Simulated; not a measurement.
Clean, relaxed (001) surface of WC, space group P-6m2 (No. 187) (top face towards +c; atoms held fixed, by place in the list: 1, 2, 3):

```xyz
6
Lattice="2.8984 0.0000 0.0000 -1.4492 2.5101 0.0000 0.0000 0.0000 24.0690" Properties=species:S:1:pos:R:3 pbc="T T T"
C     1.4492    0.8367    8.5000
W     0.0000    0.0000    9.9138
C     1.4492    0.8367   11.3276
W     0.0000    0.0000   12.7356
C     1.4492    0.8367   14.1789
W     0.0000    0.0000   15.5302
```

Computed with DFT PBEsol, scalar-relativistic, plane waves, PAW. Cutoff 420 eV; k points 12×12×1 on the computed 6-atom cell (Γ-centred); Gaussian smearing, width 0.10 eV; no spin polarisation. A dipole correction removes the field between periodic images along c.

E_ads counts from the clean slab and the free adsorbate (spin-polarised where it has unpaired electrons); negative means bound. With the adsorbate the cell is lengthened along c to keep the vacuum.

**Question.** OH is put on the top face (one adsorbate per 7.3 Å²) at each of these sites and relaxed. Order them from strongest to weakest binding.
A. hollow (W-W-W) at (0.33, 0.67)
B. top (W) at (0.00, 0.00)
C. bridge (W-W) at (0.50, 0.00)

**Answer.** C (-4.29 eV), A (-4.11 eV), B (-4.06 eV).

Each end is the local minimum or symmetric point that its start leads to. The slab is only 7.1 Å thick, so the energies aren't converged with thickness.

Spin polarisation was left out, and a magnetic state may lie lower.

Wall times, where recorded: PBEsol cell relaxation (2 atoms), 13 s on one thread; PBEsol relaxation (5 runs, 2 to 8 atoms), 55 s to 3.2 min each on 1 to 2 threads. They ran on various AMD EPYC and Intel Xeon processors (where recorded). This isn't a like-for-like benchmark. Some hosts were shared, and the program was a development build.
